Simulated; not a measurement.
Notes on ThTi$_{2}$O$_{6}$

```yaml
crystal:
  lattice:
    - [9.90609, 3.85674, 0.00000]
    - [4.95304, -1.92837, 0.00000]
    - [3.42298, 0.00000, -6.21610]
  atoms:
    - { symbol: Ti, position: [0.41100, 0.82200, 0.60550] }
    - { symbol: Ti, position: [0.91100, 0.82200, 0.60550] }
    - { symbol: Ti, position: [0.08900, 0.17800, 0.39450] }
    - { symbol: Ti, position: [0.58900, 0.17800, 0.39450] }
    - { symbol: O, position: [0.14900, 0.29800, 0.58900] }
    - { symbol: O, position: [0.64900, 0.29800, 0.58900] }
    - { symbol: O, position: [0.35100, 0.70200, 0.41100] }
    - { symbol: O, position: [0.85100, 0.70200, 0.41100] }
    - { symbol: Th, position: [0.00000, 0.00000, 0.00000] }
    - { symbol: Th, position: [0.50000, 0.00000, 0.00000] }
    - { symbol: O, position: [0.48700, 0.97400, 0.68600] }
    - { symbol: O, position: [0.98700, 0.97400, 0.68600] }
    - { symbol: O, position: [0.01300, 0.02600, 0.31400] }
    - { symbol: O, position: [0.51300, 0.02600, 0.31400] }
    - { symbol: O, position: [0.33000, 0.66000, 0.88300] }
    - { symbol: O, position: [0.83000, 0.66000, 0.88300] }
    - { symbol: O, position: [0.17000, 0.34000, 0.11700] }
    - { symbol: O, position: [0.67000, 0.34000, 0.11700] }
```

Method: PBE, with U_eff = 5.82 eV on Ti d (all-electron-ortho-atomic projectors), no spin polarisation; PAW, plane waves to 420 eV, 3×5×3 Γ-centred mesh, fermi-dirac occupations (width 0.1 eV), atoms fixed.

**Contacts.** Ti–O at 1.85 Å: least valence density 0.96 e/Å³ and ELF 0.27 there. Th–O at 2.36 Å: least valence density 0.52 e/Å³ and ELF 0.26 there. Both are smooth PAW fields, read partly inside the augmentation spheres.
**Electronic structure.** The gap on the k mesh is 3.84 eV; the mesh may miss the band edges, so the true gap of this level can be smaller.
**Band edges.** Within 0.7 eV of the edges, the states project mainly on O p (91 %) below the gap and on Ti d (82 %) above it.
**Charges.** Bader charges in e: Th +2.74, Ti +2.43, O -1.29 to -1.24. In the mean Th gives up most and O takes most.
**Forces.** The largest is on O11 (and as large on other atoms): 1.66 eV/Å, components (1.29, 0.00, -1.04). It makes 157° with the line to a nearest neighbour, Ti1 at 1.85 Å, pointing away from it.

Origin: a database entry at a rescaled volume. Caveats: an odd or shifted mesh can miss the band edges, so this level's true gap may be smaller; no spin-orbit coupling, which can shift this gap by tenths of an eV; atoms or cell far from equilibrium.

Time and hardware: the run behind this (18 atoms in its input) took 66 s (wall time) on 4 threads (processor not recorded). The program was a development build.
